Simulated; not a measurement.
TeO2 under changes of volume

One of the cells (14.618 Å³/atom); the others are scaled copies at fixed shape and fractional positions:

```
Te O
1.0
     4.79600    0.00000    0.00000
     0.00000    4.79600    0.00000
     0.00000    0.00000    7.62600
Te O
4 8
Direct
  0.52000 0.48000 0.75000
  0.98000 0.98000 0.50000
  0.48000 0.52000 0.25000
  0.02000 0.02000 0.00000
  0.26800 0.14200 0.81800
  0.35800 0.76800 0.06800
  0.73200 0.85800 0.31800
  0.64200 0.23200 0.56800
  0.76800 0.35800 0.93200
  0.85800 0.73200 0.68200
  0.23200 0.64200 0.43200
  0.14200 0.26800 0.18200
```

| Item | Value |
| --- | --- |
| Program | unnamed code |
| Functional | PBEsol |
| Potentials or basis | built-in PAW |
| Cutoff | 420 eV (not typed: the program's choice for these potentials) |
| k mesh | 6 × 6 × 4 |
| Occupations | fermi-dirac, width 0.05 eV |
| Spin | no spin polarisation |

```csv
volume (Å³/atom),energy over the lowest point (meV/atom),pressure (GPa),gap on the mesh (eV),largest force (eV/Å)
13.740,?,?,?,?
14.033,9.96,6.1,3.07,0.756
14.325,1.98,2.7,2.99,0.714
14.618,0.00,-0.4,2.91,0.711
14.910,3.15,-3.1,2.82,1.056
15.202,11.16,-5.6,2.73,1.443
15.495,23.35,-7.8,2.65,1.801
```

**Question.** What does the run at 13.740 Å³/atom give?

**Answer.** Energy over the lowest point 24.50 meV/atom; pressure 9.9 GPa; gap on the mesh 3.15 eV; largest force 0.841 eV/Å.

Worked out: A Birch-Murnaghan fit of order 3 (a polynomial in V^(-2/3)) to the other rows has its minimum at 14.58 Å³/atom with B0 = V·E''(V) = 146 GPa and B' = 4.6 at fixed shape and positions, which overstates the stiffness. It gives 24.57 meV/atom at 13.740 Å³/atom, against the run's 24.50, and -dE/dV = 10.0 GPa, against 9.9. A straight line through the other rows of the gap, of slope -4.28 eV per unit of ln V, extrapolates to 3.17 eV, against the run's 3.15.

Energies are extrapolated to zero smearing.

Caveats: spin-orbit coupling is left out, which moves the levels of the heavy elements; the PAW data sets come from PBE, with cores solved anew for the run's functional, which leaves a small shift of forces and pressure; forces of over 1 eV/Å show positions far from the minimum, so gaps and moduli don't describe the material at rest (some runs).

A mesh can miss the band edges.

Timing: 7 timed runs behind this (PBEsol single point; inputs of 12 atoms) took 9.4 to 15 s of wall time each (median 12 s), on 4 threads of Arm Neoverse V1. Launch command: `dft run input.yaml --threads 4 --pin off --max-ram 11264MiB --backend cpu --events-out ev --progress --plain --runs-dir out`. The hosts were shared, so the times are rough. The program was a development build.
